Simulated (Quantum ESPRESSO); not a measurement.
# TiMo in Quantum ESPRESSO: the effect of target pressure

TiMo:

```
Mo Ti
1.0
     1.59357   -2.36042    0.00000
     1.59357    2.36042    0.00000
     0.00000    0.00000    4.25072
Mo Ti
1 1
Direct
  0.00000 0.00000 0.00000
  0.50000 0.50000 0.50000
```

The cell comes from a database or a generator and needn't be the stable form of this composition.

Alike in all runs:

```yaml
Program: Quantum ESPRESSO 7.5
Task: relaxation of cell and atoms
Functional: PBEsol
Potentials_or_basis: GBRV 1.5 PBEsol
Cutoff: 707 eV
Density_cutoff: 5633 eV
k_mesh: 10 × 10 × 6
Occupations: fermi-dirac, width 0.05 eV
Spin: no spin polarisation
```

Each run relaxes the cell or the atoms first.

```csv
target pressure,relaxed volume (Å³/atom)
0 GPa,15.38
2 GPa,?
5 GPa,15.00
10 GPa,14.66
20 GPa,14.07
30 GPa,13.57
```

Question: What does the run with target pressure 2 GPa give?

Answer: Relaxed volume 15.22 Å³/atom.

Worked out: In Murnaghan's law V^(-B') rises as a straight line in P. The other rows fit best with B' = 3.4, V0 = 15.38 Å³/atom and B0 = 192 GPa, which gives 15.22 Å³/atom at 2 GPa, against the run's 15.22.

Caveats: the volume moved by over 15 % at a fixed basis, so the end points are rough (some runs).

Time and hardware: 6 timed runs behind this (PBEsol cell relaxation; inputs of 2 atoms) took 2.7 to 3.1 min of wall time each (median 2.8 min), on 2 MPI ranks of Arm Neoverse V2. Launch command: `OMP_NUM_THREADS=1 mpirun -n 2 pw.x -nk 2 -in pw.in > pw.out`. The hosts were shared with other jobs, which can slow a run.
